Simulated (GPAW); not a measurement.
# HgSe (F-43m) in GPAW: further runs

Aim: see how the results for HgSe move with the level of theory and the settings. Levels: PBEsol, RPBE+D4, AM05, PBE+D4. Tasks: equation of state, band structure.

Program: GPAW 26.7.0. These are calculated values, not measurements. Logs are shortened: lines on timing, memory, paths and dates and some standing lists are left out, and cuts for length are marked. The log counts tension as positive stress, the text compression.

**Experimental background.**

From “The pseudo-binary mercury chalcogenide alloy HgSe0.7S0.3 at high pressure: a mechanism of the zinc blende/cinnabar reconstructive phase transition”, 2002, arxiv:cond-mat/0209548, for a bulk crystal of HgSe: bulk modulus 51.6 ± 0.2 GPa.

The runs below are set against these values where they give the same quantity.

### 1 The structure

Symmetry: F-43m, No. 216, cubic system. The conventional cell has a = 6.078 Å, b = 6.078 Å, c = 6.078 Å, α = 90.00°, β = 90.00°, γ = 90.00°. Around Hg (site symmetry -43m) lie 4 Se at 2.63 Å. Se (site symmetry -43m) is surrounded by 4 Hg at 2.63 Å.

### 2 Equation of state, PBEsol

run.py reads:

```python
from ase import Atoms
from ase.eos import EquationOfState
from ase.io import Trajectory
from ase.units import GPa
from gpaw import GPAW, PW, setup_paths

setup_paths.insert(0, '.')

atoms = Atoms(['Hg', 'Se'],
              cell=[[0.0, 3.039, 3.039],
                    [3.039, 0.0, 3.039],
                    [3.039, 3.039, 0.0]],
              scaled_positions=[[0.0, 0.0, 0.0],
                                [0.75, 0.75, 0.75]],
              pbc=True)

traj = Trajectory('eos.traj', 'w')
volumes, energies = [], []
for x in [0.94, 0.96, 0.98, 1.0, 1.02, 1.04, 1.06]:
    a = atoms.copy()
    a.set_cell(atoms.cell * x**(1 / 3), scale_atoms=True)
    calc = GPAW(mode=PW(600),
                xc='PBEsol',
                kpts={'size': (6, 6, 6), 'gamma': True},
                occupations={'name': 'fermi-dirac', 'width': 0.05},
                nbands=18,
                convergence={'density': 1e-05, 'energy': 1e-05},
                maxiter=150,
                txt=f'eos-{x:.2f}.txt')
    a.calc = calc
    energies.append(a.get_potential_energy(force_consistent=True))
    volumes.append(a.get_volume())
    p = -a.get_stress()[:3].mean() / GPa
    calc.write(f'eos-{x:.2f}.gpw')
    traj.write(a)
    print(f'{x:.2f} {volumes[-1]:10.4f} A^3 {energies[-1]:14.6f} eV {p:9.3f} GPa', flush=True)

v0, e0, B = EquationOfState(volumes, energies, eos='birchmurnaghan').fit()
print(f'V0 = {v0:.4f} A^3, E0 = {e0:.6f} eV, B0 = {B / GPa:.2f} GPa')
```

Potentials or basis: PAW data sets generated in the run's folder for this functional, pw.

The run is started by

```
$ gpaw-setup -f PBEsol Hg Se
$ OMP_NUM_THREADS=1 python run.py
```

Standard output:

```text
__  _  _
 | _ |_)|_||  |
 |__||  | ||/\| - 26.7.0

Input parameters:
  mode=PW(ecut=600.0),
  convergence={'density': 1e-05, 'energy': 1e-05},
  kpts=MonkhorstPack(size=(6, 6, 6), gamma=True),
  maxiter=150,
  nbands=18,
  occupations=Occupations(name='fermi-dirac', width=0.05),
  xc=XC(name='PBEsol')

Diagonalizing LCAO Hamiltonian
Converting LCAO to pw mode

                     Se

       Hg

Atoms  # Å, Bohr magnetons
|   | symbol |        x |        y |        z |    initial magnetic moments |
|---|--------|----------|----------|----------|-----------------------------|
| 0 |     Hg | 0.000000 | 0.000000 | 0.000000 | ( 0.0000,  0.0000,  0.0000) |
| 1 |     Se | 4.465443 | 4.465443 | 4.465443 | ( 0.0000,  0.0000,  0.0000) |

Unit cell  # Å
| periodic |        x |        y |        z |  lengths |    angles |
|----------|----------|----------|----------|----------|-----------|
|      yes | 0.000000 | 2.976962 | 2.976962 | 4.210060 | 60.000000 |
|      yes | 2.976962 | 0.000000 | 2.976962 | 4.210060 | 60.000000 |
|      yes | 2.976962 | 2.976962 | 0.000000 | 4.210060 | 60.000000 |

Number of symmetries: 24
Symmetry operations  # r_c * U_cc + t_c -> r_c
|    | kind |            matrix            |
|----|------|------------------------------|
|  0 |  E   |  1, 0, 0,  0, 1, 0,  0, 0, 1 |
|  1 |  σ   |  1, 0, 0,  0, 0, 1,  0, 1, 0 |
|  2 |  σ   |  1, 0,-1,  0, 1,-1,  0, 0,-1 |
|  3 |  C3  |  1, 0,-1,  0, 0,-1,  0, 1,-1 |
|  4 |  C3  |  1,-1, 0,  0,-1, 1,  0,-1, 0 |
|  5 |  σ   |  1,-1, 0,  0,-1, 0,  0,-1, 1 |
|  6 |  σ   |  0, 1, 0,  1, 0, 0,  0, 0, 1 |
|  7 |  C3  |  0, 1, 0,  0, 0, 1,  1, 0, 0 |
|  8 |  C2  |  0, 1,-1,  1, 0,-1,  0, 0,-1 |
|  9 |  S4  |  0, 1,-1,  0, 0,-1,  1, 0,-1 |
| 10 |  C3  |  0, 0, 1,  1, 0, 0,  0, 1, 0 |
| 11 |  σ   |  0, 0, 1,  0, 1, 0,  1, 0, 0 |
| 12 |  S4  |  0, 0,-1,  1, 0,-1,  0, 1,-1 |
| 13 |  C3  |  0, 0,-1,  0, 1,-1,  1, 0,-1 |
| 14 |  S4  |  0,-1, 1,  1,-1, 0,  0,-1, 0 |
| 15 |  C2  |  0,-1, 1,  0,-1, 0,  1,-1, 0 |
| 16 |  C3  |  0,-1, 0,  1,-1, 0,  0,-1, 1 |
| 17 |  S4  |  0,-1, 0,  0,-1, 1,  1,-1, 0 |
| 18 |  S4  | -1, 1, 0, -1, 0, 1, -1, 0, 0 |
| 19 |  C3  | -1, 1, 0, -1, 0, 0, -1, 0, 1 |
| 20 |  C3  | -1, 0, 1, -1, 1, 0, -1, 0, 0 |
| 21 |  S4  | -1, 0, 1, -1, 0, 0, -1, 1, 0 |
| 22 |  σ   | -1, 0, 0, -1, 1, 0, -1, 0, 1 |
| 23 |  C2  | -1, 0, 0, -1, 0, 1, -1, 1, 0 |

BZ-sampling:
  Number of BZ points: 216
  Number of IBZ points: 16

  Monkhorst-Pack size: [6, 6, 6]
  Monkhorst-Pack shift: [0.08333333333333333, 0.08333333333333333, 0.08333333333333333]

K-points  # in reciprocal-cell coordinates
|     |                                coordinates |     weight |
|-----|--------------------------------------------|------------|
|   0 | (  0.00000000,   0.00000000,   0.00000000) | 0.00462963 |
|   1 | (  0.16666667,   0.16666667,   0.00000000) | 0.02777778 |
|   2 | (  0.16666667,   0.16666667,   0.16666667) | 0.03703704 |
|   3 | (  0.33333333,   0.16666667,   0.16666667) | 0.05555556 |
|   4 | (  0.33333333,   0.33333333,  -0.33333333) | 0.05555556 |
|   5 | (  0.33333333,   0.33333333,   0.00000000) | 0.02777778 |
|   6 | (  0.33333333,   0.33333333,   0.16666667) | 0.11111111 |
|   7 | (  0.33333333,   0.33333333,   0.33333333) | 0.03703704 |
|   8 | (  0.50000000,   0.33333333,  -0.33333333) | 0.11111111 |
|   9 | (  0.50000000,   0.33333333,  -0.16666667) | 0.05555556 |
| ... |                                            |            |
|  15 | (  0.50000000,   0.50000000,   0.50000000) | 0.01851852 |

Plane wave coefficients: 1807
Cutoff: 600.0 eV

Spin-components: 1 (collinear spins)
Bands:           18
Projectors:      11
Spin-degeneracy: 2
Datatype:        complex128

Parallelization:
  kpt:    1
  domain: 1
  band:   1

Density:
  Valence electrons: 24.0
  Components: 1
  Grid points: [24 24 24]
  Charge: 0.0  # |e|

Potential:
  Grid points: [24 24 24]

species:
  Hg:
    name:    Mercury
    Z:       80.0
    valence: 18
    core:    62
    charge:  0.0  # [|e|]
    compensation charges:
      type: gauss
      rc: 0.41  # [Å]
      lmax: 2
    cutoffs:
      filter: 2.17  # [Å]
      core: 2.06  # [Å]
    projectors
    | kind |    occ | energy [eV] | rcut [Å] |
    |------|--------|-------------|----------|
    |   6s |  2.000 |      -6.832 |    1.307 |
    |   5p |  6.000 |     -66.590 |    1.291 |
    |   6p |  0.000 |      -1.002 |    1.291 |
    |   5d | 10.000 |      -9.910 |    1.302 |
    |    s |        |      20.379 |    1.307 |
    |    d |        |      17.301 |    1.302 |

    Using partial waves for Hg as LCAO basis

  Se:
    name:    Selenium
    Z:       34.0
    valence: 6
    core:    28
    charge:  0.0  # [|e|]
    compensation charges:
      type: gauss
      rc: 0.27  # [Å]
      lmax: 2
    cutoffs:
      filter: 1.77  # [Å]
      core: 2.67  # [Å]
    projectors
    | kind |    occ | energy [eV] | rcut [Å] |
    |------|--------|-------------|----------|
    |   4s |  2.000 |     -17.281 |    0.847 |
    |   4p |  4.000 |      -6.511 |    1.005 |
    |    s |        |       9.930 |    0.847 |
    |    p |        |      20.700 |    1.005 |
    |    d |        |       0.000 |    0.847 |

    Using partial waves for Se as LCAO basis

Reference energy: -599068.620163  # eV

eigensolver:
  PPCG
  Converge bands: occupied
  niter=2

density mixing:
  MSR1-Mixer
  Pratt-step length: 0.05
  Maximum mixing coefficient: 0.75
  Old densities: 10
  SVD Regularization: 0.005
  Good broyden scale: 1.0
  Trust region scale: 1.0
  Backstep threshold: 4.0
  History deletion threshold: 6.0
  Fourier metric: weight=20.0, sigma=0.015

occupation numbers:
  Fermi-Dirac:
    width: 0.0500  # eV

poisson solver:
  ecut: 4800.0  # eV

xc functional:
  name: PBEsol with 2 nearest neighbor stencil

convergence criteria:
- Maximum integral of absolute [dens]ity change: 1e-05 electrons / valence electron
- Maximum [total energy] change in last 3 cyles: 1e-05 eV / valence electron
- Maximum integral of absolute [eigenst]ate change: 4e-08 eV^2 / valence electron
maximum number of iterations: 150

SCF iterations
|iter     | |      energy | eigst |  dens |
|---------|-|-------------|-------|-------|
|iter:   1| |   -5.720391 | -0.11 |       |
|iter:   2| |   -5.660332 | -2.21 | -1.39 |
|iter:   3| |   -5.491764 | -1.84 | -1.43 |
|iter:   4| |   -5.502075 | -2.71 | -1.91 |
|iter:   5| |   -5.506639 | -3.20 | -2.28 |
|iter:   6| |   -5.506917 | -4.63 | -3.30 |
|iter:   7| |   -5.506970 | -5.06 | -3.73 |
|iter:   8| |   -5.506971c| -6.77 | -4.36 |
|iter:   9| |   -5.506971c| -7.60c| -5.04c|

Converged in 9 steps
Energy contributions relative to reference atoms: (reference = -599068.620163)

Energy contributions:
  Kinetic:          36.527310
  Coulomb:         -30.228972
  Zero:             -2.222157
  External:          0.000000
  Xc:               -9.582681
  Entropy:          -0.000940
  Spinorbit:         0.000000
  ----------------------------
  Free energy:      -5.507441
  Extrapolated:     -5.506971

dipole moment: (-17.023113, -17.023113, -17.023113)  # |e|*Ang

Fermi level: 5.168
Eigenvalues  # (at kpt = [0.000, 0.000, 0.000])
| band index |      eig [eV] | occ [0-2] |
|------------|---------------|-----------|
|          0 |       -58.191 |     2.000 |
|        ... |               |           |
|          5 |        -2.554 |     2.000 |
|          6 |        -2.554 |     2.000 |
|          7 |        -1.721 |     2.000 |
|          8 |        -1.721 |     2.000 |
|          9 |         4.275 |     2.000 |
|         10 |         5.132 |     1.345 |
|         11 |         5.132 |     1.345 |
|         12 |         5.132 |     1.345 |
|         13 |        10.479 |     0.000 |
|         14 |        10.479 |     0.000 |
|         15 |        10.479 |     0.000 |
|         16 |        13.697 |     0.000 |
|         17 |        16.547 |     0.000 |

No gap
No difference between direct/indirect transitions

Stress tensor  # eV/Ang^3
|         x |         y |         z |
|-----------|-----------|-----------|
| -0.039425 | -0.000000 | -0.000000 |
| -0.000000 | -0.039425 |  0.000000 |
| -0.000000 |  0.000000 | -0.039425 |

# Writing to eos-0.94.gpw (mode='')
```

Run time: 75 s. Hardware: 1 thread of Arm Neoverse V1, shared host; peak memory 0.21 GiB.

What came out:

```
Equilibrium volume                      : 29.07 Å³/atom
Bulk modulus                            : 51 GPa
Pressure derivative of the bulk modulus : 5.0
```

Energy against volume, from the lowest point:
```csv
volume (Å³/atom),energy (meV/atom)
26.383,48.24
26.944,28.92
27.505,15.03
28.067,5.90
28.628,1.05
29.189,0.00
29.751,2.34
```

### 3 Equation of state, RPBE+D4

run.py: that of step 2 with these lines changed.

```diff
@@ -1,2 +1,3 @@
 from ase import Atoms
+from ase.calculators.mixing import SumCalculator
 from ase.eos import EquationOfState
@@ -4,5 +5,4 @@
 from ase.units import GPa
-from gpaw import GPAW, PW, setup_paths
-
-setup_paths.insert(0, '.')
+from dftd4.ase import DFTD4
+from gpaw import GPAW, PW
 
@@ -22,3 +22,3 @@
     calc = GPAW(mode=PW(600),
-                xc='PBEsol',
+                xc='RPBE',
                 kpts={'size': (6, 6, 6), 'gamma': True},
@@ -29,4 +29,4 @@
                 txt=f'eos-{x:.2f}.txt')
-    a.calc = calc
-    energies.append(a.get_potential_energy(force_consistent=True))
+    a.calc = SumCalculator([calc, DFTD4(method='rpbe')])
+    energies.append(a.get_potential_energy())
     volumes.append(a.get_volume())
```

Potentials or basis: the program's PAW data sets (release 1.2.1) made for this functional, pw.

The run is started by

```
$ OMP_NUM_THREADS=1 python run.py
```

It took 76 s on 1 thread of Arm Neoverse V1, shared host; peak memory 0.23 GiB.

It converged, with:

- Equilibrium volume: 29.65 Å³/atom (rough: see the caveat)
- Bulk modulus: 46 GPa (rough)

Energy against volume, from the lowest point:
| volume (Å³/atom) | energy (meV/atom) |
| --- | --- |
| 26.383 | 65.76 |
| 26.944 | 43.16 |
| 27.505 | 25.99 |
| 28.067 | 13.56 |
| 28.628 | 5.39 |
| 29.189 | 1.00 |
| 29.751 | 0.00 |

Caveat: the minimum lies near or beyond the end of the volumes run.

[end of part 1 of 2]
